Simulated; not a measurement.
Wanted: the native input for a run.

```
Task                : single point
Functional          : PBE
Potentials or basis : built-in PAW
Cutoff              : 250 eV
Density cutoff      : 1000 eV
k mesh              : 5 × 5 × 5
Occupations         : fermi-dirac, width 0.05 eV
Spin                : no spin polarisation
```

The system is ZrO2.

```
Zr O
1.0
     5.26000    0.00000    0.00000
     0.00000    5.06800    0.00000
     0.00000    0.00000    5.07700
Zr O
4 8
Direct
  0.53000 0.73300 0.25000
  0.47000 0.26700 0.75000
  0.03000 0.26700 0.25000
  0.97000 0.73300 0.75000
  0.72900 0.46300 0.50000
  0.27100 0.53700 0.00000
  0.22900 0.53700 0.50000
  0.77100 0.46300 0.00000
  0.86100 0.93200 0.39400
  0.13900 0.06800 0.89400
  0.36100 0.06800 0.39400
  0.63900 0.93200 0.89400
```

Measurements of this composition are mostly on another form, of space group No. 14.

The input as run:

input.yaml

```yaml
crystal:
  lattice:
    - [5.26, 0.0, 0.0]
    - [0.0, 5.068, 0.0]
    - [0.0, 0.0, 5.077]
  atoms:
    - { symbol: Zr, position: [0.53, 0.733, 0.25] }
    - { symbol: Zr, position: [0.47, 0.267, 0.75] }
    - { symbol: Zr, position: [0.03, 0.267, 0.25] }
    - { symbol: Zr, position: [0.97, 0.733, 0.75] }
    - { symbol: O, position: [0.729, 0.463, 0.5] }
    - { symbol: O, position: [0.271, 0.537, 0.0] }
    - { symbol: O, position: [0.229, 0.537, 0.5] }
    - { symbol: O, position: [0.771, 0.463, 0.0] }
    - { symbol: O, position: [0.861, 0.932, 0.394] }
    - { symbol: O, position: [0.139, 0.068, 0.894] }
    - { symbol: O, position: [0.361, 0.068, 0.394] }
    - { symbol: O, position: [0.639, 0.932, 0.894] }
hamiltonian:
  xc: pbe
  pseudopotentials: { kind: paw }
kpoints:
  mp_grid: { grid: [5, 5, 5] }
scf:
  occupations: { method: fermi_dirac, width: 0.05 }
basis:
  ecutwfc: "250 eV"
output:
  forces: true
  stress: true
  eigenvalues: true
```

Potentials or basis: built-in PAW.

Launch:

```sh
$ dft run input.yaml --threads 4 --pin off --max-ram 11264MiB --backend cpu --events-out ev --progress --plain --runs-dir out
```

It gave:

```json
{"Pressure": "1.7 GPa", "Largest force": "0.374 eV/Å", "Band gap on the k mesh": "3.92 eV, indirect (least direct gap 4.06 eV)"}
```

Caveat: odd divisions of the mesh miss points on the zone boundary, where band edges often lie, so the gap on the mesh can be too wide; the pressure holds a Pulay correction of +78.1 GPa for the finite cutoff; the cutoff lies under the one recommended for these potentials.

It took 2.8 s on 4 threads of Arm Neoverse V2, with other jobs on the host, peak memory 0.39 GiB.
